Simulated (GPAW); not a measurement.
The system is Ti.

```
Ti
1.0
    -1.64100    1.64100    1.64100
     1.64100   -1.64100    1.64100
     1.64100    1.64100   -1.64100
Ti
1
Direct
  0.00000 0.00000 0.00000
```

This isn't the form of Ti at room conditions, which is hcp.

| Quantity | Value |
| --- | --- |
| Program | GPAW 26.7.0 |
| Task | relaxation of cell and atoms |
| Functional | PBEsol |
| Potentials or basis | PAW data sets generated in the run's folder for this functional |
| Cutoff | 600 eV |
| Basis | pw |
| k mesh | 11 × 11 × 11 |
| Occupations | fermi-dirac, width 0.05 eV |
| Spin | no spin polarisation |

At the start: pressure -7.2 GPa; volume 17.68 Å³/atom.

Question: How do energy, volume and symmetry change on relaxing?

Answer: Over 4 steps the energy falls by 23.5 meV/atom and the volume is 16.47 Å³/atom (-6.8 %); space group Im-3m (No. 229, to 0.05 Å).

Step by step:
| step | energy change (eV) | largest force (eV/Å) | pressure (GPa) | volume (Å³) |
| --- | --- | --- | --- | --- |
| 1 | 0.0000 | 0.0000 | -7.22 | 17.68 |
| 2 | -0.0184 | 0.0000 | -3.98 | 17.08 |
| 3 | -0.0233 | 0.0000 | 0.24 | 16.43 |
| 4 | -0.0235 | 0.0000 | -0.01 | 16.47 |

Final structure:
```cif
data_structure
_symmetry_space_group_name_H-M 'P 1'
_symmetry_Int_Tables_number 1
_cell_length_a 2.7759
_cell_length_b 2.7759
_cell_length_c 2.7759
_cell_angle_alpha 109.471
_cell_angle_beta 109.471
_cell_angle_gamma 109.471
_cell_volume 16.47
loop_
_atom_site_label
_atom_site_type_symbol
_atom_site_fract_x
_atom_site_fract_y
_atom_site_fract_z
_atom_site_occupancy
Ti1 Ti 0.00000 0.00000 0.00000 1
```

Caveat: the real-space grid changes only in steps as the cell moves.

The PBEsol cell relaxation behind this needed 33 s on one thread of Arm Neoverse V1. The host was shared with other jobs.
